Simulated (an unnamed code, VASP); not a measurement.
**One calculation of PtS, two programs**

Contents of INCAR:

```
  PREC = Accurate
  ENCUT = 520
  EDIFF = 1E-7
  ISMEAR = 0
  SIGMA = 0.1
  LREAL = False
  LASPH = True
  NELM = 100
  ALGO = Normal
  ISIF = 2
  LWAVE = False
  LCHARG = True
  GGA = PE
  LELF = True
  LVHAR = True
  NBANDS = 24
```

KPOINTS

```
regular mesh
0
Gamma
  6 6 4
```

POSCAR

```
PtS
1.0
    3.4944617700      0.0000000000      0.0000000000
    0.0000000000      3.4944617700      0.0000000000
    0.0000000000      0.0000000000      6.1162939100
Pt S
2 2
Direct
    0.5000000000      0.0000000000      0.5000000000
    0.0000000000      0.5000000000      0.0000000000
    0.0000000000      0.0000000000      0.7500000000
    0.0000000000      0.0000000000      0.2500000000
```

Input for the unnamed code:

```yaml
crystal:
  lattice:
    - [3.49446177, 0.0, 0.0]
    - [0.0, 3.49446177, 0.0]
    - [0.0, 0.0, 6.11629391]
  atoms:
    - { symbol: Pt, position: [0.5, 0.0, 0.5] }
    - { symbol: Pt, position: [0.0, 0.5, 0.0] }
    - { symbol: S, position: [0.0, 0.0, 0.75] }
    - { symbol: S, position: [0.0, 0.0, 0.25] }
basis:
  ecutwfc: 420
kpoints:
  mp_grid: { grid: [6, 6, 4] }
hamiltonian:
  xc: pbe
scf:
  occupations: { method: gaussian, width: 0.1 }
  lower_state_search: "off"
output:
  forces: true
  stress: true
  eigenvalues: true
```

Alike in both runs: task single point; functional PBE; k mesh 6 × 6 × 4; occupations gaussian, width 0.1 eV; no spin polarisation.

```csv
,VASP,unnamed code
version,VASP 6.6.1,unnamed code
potentials or method,"VASP PAW PBE potentials, release 64 (Pt, S)","scalar-relativistic, plane waves, PAW"
plane-wave cutoff (eV),520,420
valence electrons in the cell,32,48
```

VASP gave:

| Quantity | Value |
| --- | --- |
| gap on the k mesh at the Fermi level (eV) | 0.40 |
| least direct gap on the mesh (eV) | 0.40 |
| pressure (GPa) | 2.3 |
| largest component of the traceless stress (GPa) | 0.27 |

What did the unnamed code give for the same quantities?

gap on the k mesh at the Fermi level (eV): 0.46; least direct gap on the mesh (eV): 0.46; pressure (GPa): 2.6; largest component of the traceless stress (GPa): 0.22.

The two sets of potentials don't hold the same shells in valence.

Caveats: spin-orbit coupling is left out, which moves the levels of the heavy elements. A k mesh can miss the band edges. A hybrid or GW would open this gap; PBE tends to underestimate it.

Cost of the runs:

|  | unnamed code | VASP |
| --- | --- | --- |
| wall time | 3.6 s | not given |
| run on | 1 thread | 1 core |
| processor | Arm Neoverse V1 | Intel Xeon Platinum 8559C (Emerald Rapids) |
| launch command | `dft run input.yaml --threads 1 --pin off --max-ram 2048MiB --backend cpu --events-out ev --progress --plain --runs-dir out` | `mpirun -np 1 vasp_std > vasp.out` |

Each run was timed once on a host shared with other jobs, which can slow it. A run may also have computed things that aren't shown. The unnamed code was a development build.
